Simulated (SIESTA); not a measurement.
Sn4Pd:

```
Sn Pd
1.0
     6.38880    0.00000    0.00000
     0.00000    3.22075    5.72310
     0.00000   -3.22075    5.72310
Sn Pd
8 2
Direct
  0.83030 0.21140 0.54380
  0.16970 0.54380 0.21140
  0.66970 0.71140 0.04380
  0.33030 0.04380 0.71140
  0.67020 0.30300 0.95920
  0.32980 0.95920 0.30300
  0.82980 0.80300 0.45920
  0.17020 0.45920 0.80300
  0.50000 0.50000 0.50000
  0.00000 0.00000 0.00000
```

| Property | Result |
| --- | --- |
| Program | SIESTA 5.4.2 |
| Task | single point |
| Functional | PBEsol |
| Potentials or basis | PseudoDojo 0.4 standard (PBEsol files) |
| Basis | DZP (energy shift 0.003 Ry; two zetas on semicore shells) |
| Grid cutoff | 800 Ry |
| Energy shift | 0.003 Ry |
| k mesh | 4 × 5 × 5 |
| Occupations | fermi-dirac, width 0.05 eV |
| Spin | no spin polarisation |

On this cell: pressure 1.0 GPa; largest force 0.222 eV/Å; band gap on the k mesh none (metal or under the smearing width).

The same run follows on a disturbed copy (atoms moved at random, drawn with an rms of 0.05 Å):

```
Sn Pd
1.0
     6.38880    0.00000    0.00000
     0.00000    3.22075    5.72310
     0.00000   -3.22075    5.72310
Sn Pd
8 2
Direct
  0.82578 0.20994 0.54961
  0.16702 0.54271 0.20496
  0.67639 0.70943 0.04425
  0.33116 0.05284 0.70796
  0.67333 0.29866 0.95059
  0.34060 0.96451 0.30423
  0.82678 0.80032 0.45959
  0.17077 0.45826 0.80418
  0.49484 0.49964 0.49932
  0.00171 0.00002 0.99746
```

What does the disturbed cell give?

The energy (extrapolated to zero smearing) moves by +7.2 meV/atom; pressure 1.3 GPa; largest force 0.513 eV/Å; band gap on the k mesh none (metal or under the smearing width).

Forces on the atoms (eV/Å):
```
Sn   0.213  0.164 -0.438
Sn   0.045 -0.015  0.194
Sn  -0.313 -0.095 -0.262
Sn   0.013 -0.274 -0.281
Sn  -0.037 -0.074  0.413
Sn  -0.321  0.001 -0.250
Sn   0.196  0.042  0.060
Sn  -0.067  0.160 -0.057
Pd   0.094  0.270  0.238
Pd   0.177 -0.180  0.382
```

Stress tensor (GPa, compression positive):
```
 1.22  0.14 -0.07
 0.14  0.95 -0.05
-0.07 -0.05  1.73
```

Caveats: the basis of atomic orbitals isn't converged, which shifts pressures, moduli and gaps.

Cost: of two timed runs behind this (PBEsol single point; inputs of 10 atoms), the shorter needed 8 min of wall time and the longer 8.5 min, on one thread of Arm Neoverse V1. Launch command: `siesta < Sn4Pd.fdf > Sn4Pd.out 2>&1`. The hosts were shared with other jobs, which can slow a run.
